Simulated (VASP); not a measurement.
The system is Mn3AgN.

```
Mn Ag N
1.0
     3.99376    0.00000    0.00000
     0.00000    3.99376    0.00000
     0.00000    0.00000    3.99376
Mn Ag N
3 1 1
Direct
  0.00000 0.50000 0.50000
  0.50000 0.00000 0.50000
  0.50000 0.50000 0.00000
  0.00000 0.00000 0.00000
  0.50000 0.50000 0.50000
```

| Property | Result |
| --- | --- |
| Program | VASP 6.6.1 |
| Task | relaxation of cell and atoms |
| Functional | PBE |
| Dispersion | D3(BJ) |
| Potentials or basis | VASP PAW PBE potentials, release 64 (Mn_pv, Ag, N) |
| Cutoff | 600 eV |
| k mesh | 10 × 10 × 10 |
| Occupations | gaussian, width 0.1 eV |
| Spin | collinear spin, typed start |
| Starting moments | [3.18, 3.18, 3.18, 0.0, 0.0] μB |

At the start: pressure -4.1 GPa; volume 12.74 Å³/atom.

Question: Where does the relaxation end?

Answer: Over 3 steps the energy falls by 5.0 meV/atom and the volume is 12.35 Å³/atom (-3.1 %); space group Pm-3m (No. 221, to 0.05 Å); moment 9.66 μB per cell.

The path:
```
step  energy change (eV)  largest force (eV/Å)  pressure (GPa)  volume (Å³)
   1              0.0000                0.0000           -4.07        63.70
   2             -0.0185                0.0000            2.11        60.76
   3             -0.0250                0.0000            0.00        61.75
```

Final structure:
```cif
data_structure
_symmetry_space_group_name_H-M 'P 1'
_symmetry_Int_Tables_number 1
_cell_length_a 3.9525
_cell_length_b 3.9525
_cell_length_c 3.9525
_cell_angle_alpha 90.000
_cell_angle_beta 90.000
_cell_angle_gamma 90.000
_cell_volume 61.75
loop_
_atom_site_label
_atom_site_type_symbol
_atom_site_fract_x
_atom_site_fract_y
_atom_site_fract_z
_atom_site_occupancy
Mn1 Mn 0.00000 0.50000 0.50000 1
Mn2 Mn 0.50000 0.00000 0.50000 1
Mn3 Mn 0.50000 0.50000 0.00000 1
Ag1 Ag 0.00000 0.00000 0.00000 1
N1 N 0.50000 0.50000 0.50000 1
```

Caveat: pairwise dispersion overbinds metals, which lowers pressure and volume.

The PBE+D3(BJ) cell relaxation behind this (5 atoms in its input) took 5.9 min of wall time on one MPI rank of Intel Xeon 6975P-C (Granite Rapids). The command was `mpirun -np 1 vasp_std > vasp.out`. The host was shared with other jobs, which can slow a run.
